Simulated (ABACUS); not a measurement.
A run of ABACUS 3.10.1:

The input run_abacus.py:

```python
"""ABACUS run from a structure file: ASE reads it, the script writes STRU, KPT and INPUT."""
import re
import subprocess
from ase.io import read
from ase.units import Bohr

atoms = read("CuCl.xyz")
atoms = atoms[(-atoms.numbers).argsort(kind="stable")]  # ABACUS lists atoms element by element
pseudo = {'Cu': 'Cu.upf', 'Cl': 'Cl.upf'}
orbital = {}
magmoms = None
kmesh = [6, 6, 3]
params = {
    'suffix': 'CuCl',
    'calculation': 'scf',
    'basis_type': 'pw',
    'pseudo_dir': './',
    'symmetry': 1,
    'dft_functional': 'pz',
    'ecutwfc': 92,
    'pseudo_rcut': 7,
    'nspin': 1,
    'nbands': 38,
    'ks_solver': 'dav',
    'smearing_method': 'fd',
    'smearing_sigma': 0.00367493,
    'scf_thr': 1e-08,
    'scf_nmax': 100,
    'mixing_type': 'broyden',
    'mixing_beta': 0.7,
    'cal_force': 1,
    'cal_stress': 1,
    'out_chg': 1,
    'out_pot': 2,
    'out_elf': 1,
}

symbols = atoms.get_chemical_symbols()
elements = list(dict.fromkeys(symbols))
lines = ["ATOMIC_SPECIES"] + [f"{e} {atoms.get_masses()[symbols.index(e)]:.4f} {pseudo[e]}" for e in elements]
if orbital:
    lines += ["", "NUMERICAL_ORBITAL"] + [orbital[e] for e in elements]
lines += ["", "LATTICE_CONSTANT", f"{1 / Bohr:.10f}", "", "LATTICE_VECTORS"]
lines += [" ".join(f"{x:.10f}" for x in v) for v in atoms.cell]
lines += ["", "ATOMIC_POSITIONS", "Direct"]
for e in elements:
    lines += ["", e, "0.0", str(symbols.count(e))]
    for i, p in enumerate(atoms.get_scaled_positions(wrap=False)):
        if symbols[i] == e:
            mag = "" if magmoms is None else " mag " + " ".join(str(x) for x in (magmoms[i] if isinstance(magmoms[i], list) else [magmoms[i]]))
            lines.append(" ".join(f"{x:.10f}" for x in p) + " 1 1 1" + mag)
open("STRU", "w").write("\n".join(lines) + "\n")
open("KPT", "w").write("K_POINTS\n0\nGamma\n%d %d %d 0 0 0\n" % tuple(kmesh))
open("INPUT", "w").write("INPUT_PARAMETERS\n" + "".join(f"{k:<20s}{v}\n" for k, v in params.items()))

done = subprocess.run(['mpirun', '-np', '4', 'abacus'])
if done.returncode:
    raise SystemExit(done.returncode)
log = open("OUT.CuCl/running_scf.log").read()
print("final energy (eV):", re.findall(r"FINAL_ETOT_IS (\S+)", log))
```

File CuCl.xyz:

```xyz
4
Lattice="3.9100000000 0.0000000000 0.0000000000 -1.9550000000 3.3861593288 0.0000000000 0.0000000000 0.0000000000 6.4200000000" Properties=species:S:1:pos:R:3 pbc="T T T"
Cu     1.9550000002      1.1287197762      3.2100000000
Cu    -0.0000000002      2.2574395526      0.0000000000
Cl     1.9550000002      1.1287197762      5.6817000000
Cl    -0.0000000002      2.2574395526      2.4717000000
```

Potentials or basis: PseudoDojo NC SR 0.4.1 LDA standard, plane waves.

Run with:

```bash
$ OMP_NUM_THREADS=1 python run_abacus.py > log
```

Hardware: 4 MPI ranks on Intel(R) Xeon(R) Platinum 8175M CPU @ 2.50GHz (Skylake/Cascade Lake), on a shared host.

Estimate the wall time of this run.

It took 42 s on 4 MPI ranks on Intel(R) Xeon(R) Platinum 8175M CPU @ 2.50GHz (Skylake/Cascade Lake), on a shared host, peak memory 0.4 GiB a rank. Counts: scf iterations 9, k points 14, bands 38, ranks 4.
